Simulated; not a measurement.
TlBr:

```
CELL_PARAMETERS angstrom
3.98000 0.00000 0.00000
0.00000 3.98000 0.00000
0.00000 0.00000 3.98000
ATOMIC_POSITIONS crystal
Tl 0.00000 0.00000 0.00000
Br 0.50000 0.50000 0.50000
```

```yaml
Program: an electronic-structure code
Task: relaxation of cell and atoms
Functional: RPBE
Potentials_or_basis: all-electron LAPW, scalar-relativistic
Basis_error_allowed: 0.001 eV/atom
k_mesh: 7 × 7 × 7
Occupations: fermi-dirac, width 0.05 eV
Spin: no spin polarisation
```

At the start: volume 31.52 Å³/atom.

Question: Where does the relaxation end?

Answer: Over 5 steps the energy falls by 47.4 meV/atom and the volume is 36.99 Å³/atom (+17.3 %); space group Pm-3m (No. 221, to 0.05 Å).

Step by step:
| step | energy change (eV) | largest force (eV/Å) | volume (Å³) |
| --- | --- | --- | --- |
| 1 | 0.0000 | 0.0000 | 63.04 |
| 2 | -0.0710 | 0.0000 | 68.16 |
| 3 | -0.0932 | 0.0000 | 72.54 |
| 4 | -0.0948 | 0.0000 | 73.97 |
| 5 | -0.0948 | 0.0000 | 73.97 |

Final structure:
```
CELL_PARAMETERS angstrom
4.19780 0.00000 0.00000
0.00000 4.19780 0.00000
0.00000 0.00000 4.19780
ATOMIC_POSITIONS crystal
Tl 0.00000 0.00000 0.00000
Br 0.50000 0.50000 0.50000
```

Caveat: the volume moved by over 15 %; the volume moved by +17 % from the deposited cell, more than functionals usually miss.

Time and hardware: the RPBE cell relaxation behind this (2 atoms in its input) needed 43 s on one thread of Intel Xeon at 2.5 GHz (Skylake/Cascade Lake), with a peak memory of 0.31 GiB. Launch command: `dft run input.yaml --threads 1 --pin off --max-ram 3072MiB --backend cpu --events-out ev --progress --plain --runs-dir out`. The host was shared, and the program was a development build.
